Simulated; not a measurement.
Runs of the program on AlP. Symmetry: F-43m, No. 216, cubic system. The conventional cell has a = 5.451 Å, b = 5.451 Å, c = 5.451 Å, α = 90.00°, β = 90.00°, γ = 90.00°. Around P (site symmetry -43m) lie 4 Al at 2.36 Å. Around Al (site symmetry -43m) lie 4 P at 2.36 Å.

| level | gap on the mesh (eV) | pressure (GPa) | relaxed volume (Å³/atom) |
| --- | --- | --- | --- |
| BLYP | 1.93 | 0.0 | (b) |
| RPBE | 1.75 | 0.0 | 21.29 |
| PBEsol | 1.45 | 0.0 | 20.45 |
| revPBE | (a) | 0.0 | 21.18 |
| PBE | (c) | 0.0 | 20.87 |
| LDA | 1.42 | 0.0 | 20.05 |

Alike in all rows: task relaxation of cell and atoms; potentials or basis all-electron LAPW, scalar-relativistic; no spin polarisation; cell relaxed; k mesh 8 × 8 × 8; smearing fermi-dirac 0.05 eV; basis error allowed 0.001 eV/atom.

Task: Fill in the values left out.

Result: (a) 1.72; (b) 21.51; (c) 1.63.

A k mesh can miss the band edges.

Time and hardware: 6 timed runs behind this (inputs of 2 atoms) took 21 to 36 s of wall time each (median 29 s), on one thread of Intel Xeon at 2.5 GHz (Skylake/Cascade Lake). The hosts were shared, so the times are rough. The program was a development build.
